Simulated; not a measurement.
**Sr3SbN: computed properties**

Level of theory: DFT PBE, scalar-relativistic, plane waves, PAW.

Cutoff 420 eV; k points 8×8×8 on the computed 5-atom cell (Γ-centred); Gaussian smearing, width 0.01 eV; no spin polarisation.

The structure is relaxed at this level of theory with its symmetry kept. Whether it is the stable form of this composition wasn't checked.

```
Sr Sb N
1.0
     5.20658    0.00000    0.00000
     0.00000    5.20658    0.00000
     0.00000    0.00000    5.20658
Sr Sb N
3 1 1
Direct
  0.00000 0.50000 0.50000
  0.50000 0.50000 0.00000
  0.50000 0.00000 0.50000
  0.00000 0.00000 0.00000
  0.50000 0.50000 0.50000
```

```json
{"Space group": "Pm-3m (No. 221)", "Volume per atom": "28.23 Å³", "Formation energy from the elements' standard states (uncorrected)": "-0.924 eV/atom", "Kohn–Sham band gap": "0.29 eV, direct at Γ", "Löwdin character of the top 1 eV of the valence band": "N 2p 78 %, unprojected 12 %", "Electron masses at the edge by Cartesian direction of the standard setting (m_e; degenerate bands sorted by energy; no spin-orbit coupling)": "x: 0.69, 0.11; y: 0.69, 0.11; z: 0.69, 0.11", "Hole masses at the edge by Cartesian direction of the standard setting (m_e; degenerate bands sorted by energy; no spin-orbit coupling)": "x: 0.44, 0.44, 0.10; y: 0.44, 0.44, 0.10; z: 0.44, 0.44, 0.10", "Bulk modulus": "46 GPa", "Its pressure derivative": "4.2", "Electronic dielectric constant xx, yy, zz of the standard setting (independent particles)": "11.1, 11.1, 11.1", "Bader charges (e)": "Sr (3 in the cell) 1.31, Sb (1 in the cell) -1.98, N (1 in the cell) -1.95"}
```

Spin-orbit coupling is left out, which matters for the bands of heavy elements.

Run times: 15 of the runs behind this took 2.9 s to 2.5 min of wall time each (median 10 s), on one thread of Arm Neoverse V2 (where recorded). For example: PBE single point (8 runs), 6.8 to 61 s each; PBE cell relaxation, 32 s. Launch command of the longest: `dft run input.yaml --threads 1 --pin off --max-ram 2560MiB --backend cpu --events-out ev --progress --plain --runs-dir out`. Each time covers all that its run computed. Some hosts were shared, so the times are rough. The program was a development build.
